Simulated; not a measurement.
Input of a run:

File input.yaml:

```yaml
crystal:
  lattice:
    - [0.0, 1.89785, 1.89785]
    - [1.89785, 0.0, 1.89785]
    - [1.89785, 1.89785, 0.0]
  atoms:
    - { symbol: Rh, position: [0.0, 0.0, 0.0] }
kpoints:
  mp_grid: { grid: [12, 12, 12] }
  band_path:
    path:
      - [0.0, 0.0, 0.0]
      - [0.5, 0.0, 0.5]
      - [0.5, 0.25, 0.75]
      - [0.375, 0.375, 0.75]
      - [0.0, 0.0, 0.0]
      - [0.5, 0.5, 0.5]
      - [0.625, 0.25, 0.625]
      - [0.5, 0.25, 0.75]
    npoints: 12
scf:
  occupations: { method: fermi_dirac, width: 0.05 }
hamiltonian:
  xc: r2scan
  pseudopotentials: { kind: all_electron, lapw: { basis_error: 0.001 } }
output:
  forces: true
  stress: true
  eigenvalues: true
```

Potentials or basis: all-electron LAPW, scalar-relativistic.

Run with:

```bash
$ dft run input.yaml --threads 1 --pin off --max-ram 3072MiB --backend cpu --events-out ev --progress --plain --runs-dir out
```

**Question.** Predict the band gap along the path.

**Answer.** None (metal or under the smearing width).

**Question.** What does it give for the pressure?

**Answer.** 0.9 GPa.

Levels at the corners of the path, in eV from the Fermi level:
| point | band 10 | band 11 | band 12 | band 13 | band 14 | band 15 | band 16 | band 17 |
| --- | --- | --- | --- | --- | --- | --- | --- | --- |
| Γ | -8.20 | -3.21 | -3.21 | -3.21 | -1.10 | -1.10 | 16.45 | 22.13 |
| X | -6.61 | -6.23 | 0.49 | 1.03 | 1.03 | 3.48 | 12.94 | 13.98 |
| W | -5.25 | -3.97 | -3.97 | -1.31 | 1.04 | 10.13 | 10.13 | 11.91 |
| K | -5.77 | -4.98 | -2.15 | -0.78 | 0.39 | 8.29 | 9.11 | 12.69 |
| Γ | -8.20 | -3.21 | -3.21 | -3.21 | -1.10 | -1.10 | 16.45 | 22.13 |
| L | -6.38 | -3.33 | -3.33 | 0.57 | 0.57 | 0.89 | 9.15 | 16.06 |
| U | -5.77 | -4.98 | -2.15 | -0.78 | 0.39 | 8.29 | 9.11 | 12.69 |
| W | -5.25 | -3.97 | -3.97 | -1.31 | 1.04 | 10.13 | 10.13 | 11.91 |

Time and hardware: the r2SCAN band structure behind this took 11 s (wall time) on one thread of Arm Neoverse V1, with a peak memory of 0.29 GiB. The host was shared, so the time is rough. The program was a development build.
